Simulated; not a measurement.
# YTe: how the settings move a single-point run

How sensitive is a single-point run of YTe to its settings? A reference run comes first, then two runs with altered input.

The COD entry's cell or inner coordinates are ideal or old and differ from later refinements, so a difference from it is no clean test against experiment.

Method: reference: DFT, LDA, PAW with the program's default frozen-core files, scalar-relativistic.

### 1 Starting point

It takes space group Fm-3m (No. 225, cubic). The conventional cell has a = 6.080 Å, b = 6.080 Å, c = 6.080 Å, α = 90.00°, β = 90.00°, γ = 90.00°. Y (site symmetry m-3m) is surrounded by 6 Te at 3.04 Å. Around Te (site symmetry m-3m) lie 6 Y at 3.04 Å.

Coordinates:

```xyz
2
Lattice="0.0000 3.0400 3.0400 3.0400 0.0000 3.0400 3.0400 3.0400 0.0000" Properties=species:S:1:pos:R:3 pbc="T T T"
Y     3.0400    3.0400    3.0400
Te    0.0000    0.0000    0.0000
```

### 2 The reference run

Input file input.yaml:

```yaml
crystal:
  lattice:
    - [0.0, 3.04, 3.04]
    - [3.04, 0.0, 3.04]
    - [3.04, 3.04, 0.0]
  atoms:
    - { symbol: "Y", position: [0.5, 0.5, 0.5] }
    - { symbol: Te, position: [0.0, 0.0, 0.0] }
kpoints:
  mp_grid: { grid: [10, 10, 10] }
  band_path:
    path:
      - [0.0, 0.0, 0.0]
      - [0.5, 0.0, 0.5]
      - [0.625, 0.25, 0.625]
      - [0.375, 0.375, 0.75]
      - [0.0, 0.0, 0.0]
      - [0.5, 0.5, 0.5]
      - [0.5, 0.25, 0.75]
      - [0.5, 0.0, 0.5]
    npoints: 6
scf:
  occupations: { method: fermi_dirac, width: 0.05 }
hamiltonian:
  xc: lda
  pseudopotentials: { kind: paw }
output:
  forces: true
  stress: true
  eigenvalues: true
  efg: { contact_densities: true }
  populations: true
  write_density: true
  write_potential: true
  elf: true
  volumetric_format: npy
```

Started as:

```console
$ dft run input.yaml --threads 1 --pin off --max-ram 2048MiB --backend cpu --events-out ev --progress --plain --runs-dir out
```

The main lines of its log:

```text
[...]
Basis set: ecut = 420 eV, 1067 PW (Γ)
[...]
k-points: 47 of 1000
[...]
SCF iter   1: F=—  HF=-10575.593807 eV  |F-HF|=—  |Δ(HF+E_count)|=         —  Δρ=4.99e-3  dr2=4.13e-3  ethr=1.77e-3  ⟨swp⟩=6.3  Hψ=9968  notcnv=0  defer=2
[...]
preconditioner: auto → none  [insulator: Δε(μ)=0.141 eV  Ē_g=9.779 eV  σ=0.050 eV  W_gap=0.60  n_scr=14 (ndim 8)  ℏωp=14.9 eV  f_vac=0.000  D(μ)=0.93/eV (n_scr^D=0)  ε∞_Penn≈3.3]
SCF iter   2: F=—  HF=-10575.591698 eV  |F-HF|=—  |Δ(HF+E_count)|=   2.11e-3  Δρ=2.40e-3  dr2=9.52e-4  ethr=1.53e-5  ⟨swp⟩=2.0  Hψ=1643  notcnv=0  defer=4
[...]
SCF iter   6: F=—  HF=-10575.591540 eV  |F-HF|=—  |Δ(HF+E_count)|=   4.15e-7  Δρ=1.87e-5  dr2=1.92e-7  ethr=5.73e-9  ⟨swp⟩=3.0  Hψ=1579  notcnv=0  defer=4
SCF iter   7: F=-10575.591540 eV  HF=-10575.591540 eV  |F-HF|=9.99e-10  |Δ(HF+E_count)|=   1.48e-7  Δρ=1.57e-6  dr2=8.17e-10  ethr=3.70e-10  ⟨swp⟩=12.8  Hψ=7012  notcnv=0
[...]
SCF converged after 7 iterations
Free energy (F): -10575.591540 eV
[...]
E sigma→0 (E₀):  -10575.587316 eV
[...]
Fermi energy:    12.178896 eV
[...]
  P = ⅓ Tr σ = -1.7980 GPa (-17.980 kbar)
[...]
```

It took 7.4 s on 1 thread of Arm Neoverse V1, shared host; peak memory 0.4 GiB.

### 3 Changed: symmetry.detect false, scf.algorithm direct_min

Changes to input.yaml since step 2:

```diff
@@ -8,2 +8,3 @@
     - { symbol: Te, position: [0.0, 0.0, 0.0] }
+  symmetry: { detect: false }
 kpoints:
@@ -23,2 +24,3 @@
   occupations: { method: fermi_dirac, width: 0.05 }
+  algorithm: direct_min
 hamiltonian:
@@ -32,5 +34 @@
   populations: true
-  write_density: true
-  write_potential: true
-  elf: true
-  volumetric_format: npy
```

Started as:

```console
$ dft run input.yaml --threads 1 --pin off --max-ram 2048MiB --backend cpu --events-out ev --progress --plain --runs-dir out
```

Output, cut to the lines that bear on the results:

```text
Y, Te: output.efg is read without spin–orbit coupling, which moves field gradients at and beside such atoms by some per cent and up to a factor of two; PAW files take it under magnetization.noncollinear and magnetization.spin_orbit
[...]
Pseudopotentials: kind: paw
Pseudopotential: Y, paw, valence charge 11, recommended cutoff 420 eV (normal)
Pseudopotential: Te, paw, valence charge 16, recommended cutoff 420 eV (normal)
Functional definition: SPW92
[...]
Crystal: 2 atoms, lattice volume = 56.189 Å³
Basis set: ecut = 420 eV, 1067 PW (Γ)
Bands: 18, of which v1, the nominal top of the filled ones, is band 14 counted from 1 (13 counted from 0)
Symmetry: 1 space group operations
k-points: 504 of 1000 (time reversal used)
[...]
SCF iter   1: F=—  HF=-10575.592491 eV  |F-HF|=—  |Δ(HF+E_count)|=         —  Δρ=5.11e-3  dr2=4.37e-3  ethr=1.77e-3  ⟨swp⟩=8.8  Hψ=88557  notcnv=0
[...]
SCF iter   4: F=-10575.591540 eV  HF=-10575.591540 eV  |F-HF|=3.95e-9  |Δ(HF+E_count)|=   9.44e-8  Δρ=3.73e-6  dr2=6.27e-9  ethr=5.98e-9  ⟨swp⟩=3.0  Hψ=22165  notcnv=0  defer=2
[...]
NSCF: frozen V_eff on 43 k-points
SCF converged after 4 iterations
Stability not checked: this state was not tested for a lower state beside it, because a direct minimisation reached the state, and no test of it is asked (direct_minimisation; see scf.lower_state_search)
Free energy (F): -10575.591540 eV
[...]
E sigma→0 (E₀):  -10575.587316 eV
Entropy (-TS):   -0.008447 eV (-4.224 meV/atom)
Fermi energy:    12.178921 eV
[...]
--- Forces (eV/Å), atoms counted from 1 ---
  atom   1  Y      0.00000003    -0.00000001    -0.00000000
  atom   2  Te     0.00000001     0.00000005    -0.00000001
[...]
--- Stress (GPa, compression-positive) ---
       -1.797973      -0.000001      -0.000001
       -0.000001      -1.797980      -0.000001
       -0.000001      -0.000001      -1.797979
  P = ⅓ Tr σ = -1.7980 GPa (-17.980 kbar)
--- PAW observables at the nuclei: V_zz in 10²¹ V/m², potentials from the cell's mean, atoms counted from 1 ---
  atom   1  Y  V_zz =    -0.000005   η = 0.3717   by run symmetry: not_imposed
            electrostatic potential = -5717.146639 V   contact ρ = 441918.102136 e/Å³
  atom   2  Te V_zz =    +0.000018   η = 0.8708   by run symmetry: not_imposed
            electrostatic potential = -8650.188336 V   contact ρ = 1462921.218686 e/Å³
--- Band table (eV; the first three rows and the last of 504) ---
  k-point 0: bands = ["-31.4616", "-25.6153", "-25.6153", "-25.5863", "-25.5863", "-25.5863", "-11.5027", "-11.5027", "-11.5027", "-1.1934", "9.9568", "9.9568", "9.9568", "11.8645", "11.8645", "11.8645", "12.4877", "12.4877", "13.5895", "17.4483", "22.5906", "22.5906"]
[...]
--- Löwdin populations: 2 sites ---
  site symbol       q [e]
     0      Y     10.8511
     1     Te     16.0684
  spilling = 0.002983 (of n_electrons = 27.000000)
```

Wall time 1.9 min (1 thread of Arm Neoverse V1, shared host); peak memory 1.4 GiB.

Same state: the changed use of symmetry and solver leaves the energy within 0.5 meV/atom.

### 4 Variant: xc revpbe

Changes to input.yaml since step 2:

```diff
@@ -24,3 +24,3 @@
 hamiltonian:
-  xc: lda
+  xc: revpbe
   pseudopotentials: { kind: paw }
@@ -32,5 +32 @@
   populations: true
-  write_density: true
-  write_potential: true
-  elf: true
-  volumetric_format: npy
```

Started as:

```console
$ dft run input.yaml --threads 1 --pin off --max-ram 2048MiB --backend cpu --events-out ev --progress --plain --runs-dir out
```

Output, cut to the lines that bear on the results:

```text
Y, Te: output.efg is read without spin–orbit coupling, which moves field gradients at and beside such atoms by some per cent and up to a factor of two; PAW files take it under magnetization.noncollinear and magnetization.spin_orbit
[...]
Pseudopotentials: kind: paw
Pseudopotential: Y, paw, valence charge 11, recommended cutoff 420 eV (normal)
Pseudopotential: Te, paw, valence charge 16, recommended cutoff 420 eV (normal)
Functional definition: revPBE
[...]
Crystal: 2 atoms, lattice volume = 56.189 Å³
Basis set: ecut = 420 eV, 1067 PW (Γ), exchange–correlation on 60×60×60 points (8 copies of the dense FFT grid, shifted against one another)
Bands: 18, of which v1, the nominal top of the filled ones, is band 14 counted from 1 (13 counted from 0)
Symmetry: 48 space group operations
Space group: Fm-3m (ITA 225), of the structure as read, at distance tolerance 3.8e-5 Å
k-points: 47 of 1000
[...]
--- Forces (eV/Å), atoms counted from 1 ---
  atom   1  Y      0.00000000     0.00000000     0.00000000
  atom   2  Te    -0.00000000     0.00000000    -0.00000000
[...]
--- Stress (GPa, compression-positive) ---
        4.235445       0.000000      -0.000000
        0.000000       4.235445      -0.000000
        0.000000      -0.000000       4.235445
  P = ⅓ Tr σ = 4.2354 GPa (42.354 kbar)
--- PAW observables at the nuclei: V_zz in 10²¹ V/m², potentials from the cell's mean, atoms counted from 1 ---
  atom   1  Y  V_zz =    +0.000000   η = 0.0000   by run symmetry: forbidden
            electrostatic potential = -5716.791833 V   contact ρ = 444074.666513 e/Å³
  atom   2  Te V_zz =    -0.000000   η = 0.0000   by run symmetry: forbidden
            electrostatic potential = -8650.459887 V   contact ρ = 1469365.124309 e/Å³
--- Band table (eV; the first three rows and the last of 47) ---
[... band rows left out ...]
[...]
--- Löwdin populations: 2 sites ---
  site symbol       q [e]
     0      Y     10.8382
     1     Te     16.0774
  spilling = 0.003127 (of n_electrons = 27.000000)
```

Run time: 7 s. Hardware: 1 thread of Arm Neoverse V1, shared host; peak memory 0.41 GiB.

A change of functional puts the total energy on another scale; the pressure goes from -1.8 to 4.2 GPa. At this fixed cell a higher pressure means that this functional prefers a larger volume than the reference.

### 5 All runs together

```tsv
run	ending	energy change	pressure (GPa)	gap (eV)	force (eV/Å)	cycles	time
reference	converged	0	-1.8	0.00	0.00	7	7.4 s
1: symmetry.detect false, scf.algorithm direct_min	converged	0.0 meV/atom	-1.8	0.00	0.00	4	1.9 min
2: xc revpbe	converged	not comparable	4.2	0.00	0.00	6	7 s
```

Times don't compare one to one where runs were asked for different outputs or read a saved state (see the inputs); cycles may leave out searches for a lower state.

Residual by cycle in the longest SCF loop of each run; runs are numbered as in the table. The quantity is the density residual dr2, in eV.

```tsv
cycle	reference	run 1	run 2
1	0.00413	0.00437	0.00105
2	9.5e-4	2.4e-4	2.1e-4
3	5.3e-5	1.6e-6	1.7e-5
4	6.0e-6	6.3e-9	1.6e-6
5	1.5e-6	-	2.9e-7
6	1.9e-7	-	3.0e-9
7	8.2e-10	-	-
```

What this shows: «symmetry.detect false, scf.algorithm direct_min» leaves the energy as it was. The pressure spans -1.8 to 4.2 GPa over the reference and the converged variants. Of the variants the dearest is «symmetry.detect false, scf.algorithm direct_min» (1.9 min), the cheapest «xc revpbe» (7 s), on a shared host.
